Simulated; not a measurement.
**Calculated electrostatic potentials at the Ti nuclei for Ti4AlN3**

Cell: a Materials Project structure (computed, not necessarily an observed phase), atoms as given.

Space group P6_3/mmc (No. 194); a = 2.9846, c = 23.4164 Å, γ = 120.00°.

```
site  Wyckoff  site symmetry       x       y       z
 Ti1       4f            3m.  0.3333  0.6667  0.4460
 Ti3       4e            3m.  0.0000  0.0000  0.6548
  Al       2c           -6m2  0.6667  0.3333  0.7500
 N11       4f            3m.  0.6667  0.3333  0.1055
 N13       2a           -3m.  0.0000  0.0000  0.5000
```

One atom of each set is listed.

The numbers come from a DFT calculation (r2SCAN, plane waves and PAW, scalar-relativistic, 500 eV cutoff, Γ-centred 13×13×2 k-points, Fermi–Dirac smearing 0.05 eV).

The potential at a nucleus is that of all electrons and the other nuclei. A higher potential binds the core electrons more strongly, so differences between sites of one element are the initial-state part of core-level shifts.

(1) Rank the Ti sites by the potential at the nucleus, lowest first, and give each against the lowest.
A. Ti3: 3 N at 2.07 Å
B. Ti1: 6 N at 2.10–2.14 Å

Answers

(1) A (0.00 V), B (0.75 V).

A run of the calculation behind this (16 atoms in its input) needed 72 s (wall time) on one thread of Intel Xeon Platinum 8488C (Sapphire Rapids). Command: `dft run input.yaml --threads 1 --pin off --max-ram 2560MiB --backend cpu --events-out ev --progress --plain --runs-dir out`. The host was shared, so the time is rough. The program was a development build.
